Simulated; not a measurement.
Crystal: RbAu.

```xyz
2
Lattice="4.0980 0.0000 0.0000 0.0000 4.0980 0.0000 0.0000 0.0000 4.0980" Properties=species:S:1:pos:R:3 pbc="T T T"
Au    0.0000    0.0000    0.0000
Rb    2.0490    2.0490    2.0490
```

```yaml
Program: an electronic-structure code
Task: relaxation of cell and atoms
Functional: PBE
Potentials_or_basis: built-in PAW
Cutoff: "420 eV (not typed: the program's choice for these potentials)"
k_mesh: 7 × 7 × 7
Occupations: fermi-dirac, width 0.05 eV
Spin: no spin polarisation
```

At the start: volume 34.41 Å³/atom.

Problem. Where does the relaxation end?

Solution. It ends after 5 steps and the volume is 36.89 Å³/atom (+7.2 %); space group Pm-3m (No. 221, to 0.05 Å).

Step by step:
```
step  energy change (eV)  largest force (eV/Å)  volume (Å³)
   1              0.0000                0.0000        68.82
   2             -0.0085                0.0000        70.57
   3             -0.0140                0.0000        73.41
   4             -0.0140                0.0000        73.77
   5             -0.0144                0.0000        73.77
```

Final structure:
```
Au Rb
1.0
     4.19406    0.00000    0.00000
     0.00000    4.19406    0.00000
     0.00000    0.00000    4.19406
Au Rb
1 1
Direct
  0.00000 0.00000 0.00000
  0.50000 0.50000 0.50000
```

Caveat: the plane-wave basis is chosen anew once the cell has moved, so the energies of steps on either side of that aren't comparable.

Run time: the PBE cell relaxation behind this (2 atoms in its input) took 3.7 s on 2 threads of Arm Neoverse V2, with a peak memory of 0.32 GiB. Command: `dft run input.yaml --threads 2 --pin off --max-ram 5632MiB --backend cpu --events-out ev --progress --plain --runs-dir out`. The host was shared with other jobs. The program was a development build.
